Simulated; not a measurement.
**Deforming ScPt**

```yaml
crystal:
  lattice:
    - [3.27000, 0.00000, 0.00000]
    - [0.00000, 3.27000, 0.00000]
    - [0.00000, 0.00000, 3.27000]
  atoms:
    - { symbol: Sc, position: [0.50000, 0.50000, 0.50000] }
    - { symbol: Pt, position: [0.00000, 0.00000, 0.00000] }
```

Atom numbers follow the list: Sc1, Pt2.

The cell is COD entry 1537628, as deposited and not checked against the literature; nothing was relaxed.

Spin polarisation is left out, and whether a magnetic state lies lower isn't shown here.

No spin–orbit coupling, which matters for the heavy atoms here.

Theory: DFT, PBE, all-electron LAPW, scalar-relativistic.

Sampling and basis: a Γ-centred 11×11×11 k mesh, Fermi–Dirac smearing of 0.08 eV, basis error target 0.25 meV/atom, no spin polarisation.

The unchanged cell is at 4.32 GPa.

In a metal, stresses and small energies carry noise from the k mesh.

x, y and z are the Cartesian axes of the cell as listed; fractional coordinates follow a strain, and an engineering shear is twice the off-diagonal strain component.

(1) One change gave: energy change +2 meV/atom; stress change (xx, yy, zz, yz, xz, xy) -0.87, -0.87, 1.85, 0.00, 0.00, 0.00 GPa, compression positive. Which change was it?
A. z strained by -4 % at fixed volume
B. z strained by -1.5 % at fixed volume
C. atom 1 (Sc) moved by (0.0000, 0.0000, 0.2000) Å

Answers

(1) B. For z strained by -4 % at fixed volume: energy change +14 meV/atom; stress change (xx, yy, zz, yz, xz, xy) -1.57, -1.57, 3.45, 0.00, 0.00, 0.00 GPa, compression positive. For atom 1 (Sc) moved by (0.0000, 0.0000, 0.2000) Å: energy change +40 meV/atom; stress change (xx, yy, zz, yz, xz, xy) 2.00, 2.00, 1.46, 0.00, 0.00, 0.00 GPa, compression positive; change of the force on Sc1 (0.000, 0.000, -0.813) eV/Å.

Time and hardware: 4 timed runs behind this (inputs of 2 atoms) took 28 to 55 s of wall time each, on one thread (processor not recorded). The program was a development build.
